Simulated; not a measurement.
Runs of the program on LiO. It takes space group Pm-3m (No. 221, cubic). The conventional cell has a = 2.538 Å, b = 2.538 Å, c = 2.538 Å, α = 90.00°, β = 90.00°, γ = 90.00°. O (site symmetry m-3m) is surrounded by 8 Li at 2.20 Å. Around Li (site symmetry m-3m) lie 8 O at 2.20 Å. The cell comes from a database or a generator and needn't be the stable form of this composition.

| share of exact exchange | gap on the mesh (eV) | pressure (GPa) |
| --- | --- | --- |
| 0.15 | none | -8.4 |
| 0.25 | none | (a) |
| 0.2 | none | -9.3 |
| 0.1 | none | (b) |
| 0.05 | none | -6.6 |
| 0.3 | none | (c) |
| 0.4 | none | -12.8 |
| 0.5 | none | -14.6 |

Alike in all rows: task single point; level HSE06 form with a typed share of exact exchange; potentials or basis built-in PAW; no spin polarisation; cell as given; k mesh 5 × 5 × 5; cutoff (eV) 420; smearing fermi-dirac 0.05 eV; the mesh is coarse, so values aren't converged.

Estimate the missing entries.

(a) -10.2; (b) -7.5; (c) -11.1.

Caveats: all runs use coarse meshes; an odd number of electrons without spin polarisation forces a metal; a magnetic or distorted state may lie lower; the PAW data sets come from PBE, with cores solved anew for the run's functional, which leaves a small shift of forces and pressure; the thresholds are loose for stress.

A gap of «none» marks a metal or a gap under the smearing width.

Run times: 8 timed runs behind this (inputs of 2 atoms) took 6 to 7.4 s of wall time each (median 6.7 s), on 2 threads of Intel Xeon Platinum 8259CL (Skylake/Cascade Lake). Launch command: `dft run input.yaml --threads 2 --pin off --max-ram 5632MiB --backend cpu --events-out ev --progress --plain --runs-dir out`. The hosts were shared with other jobs. The program was a development build.
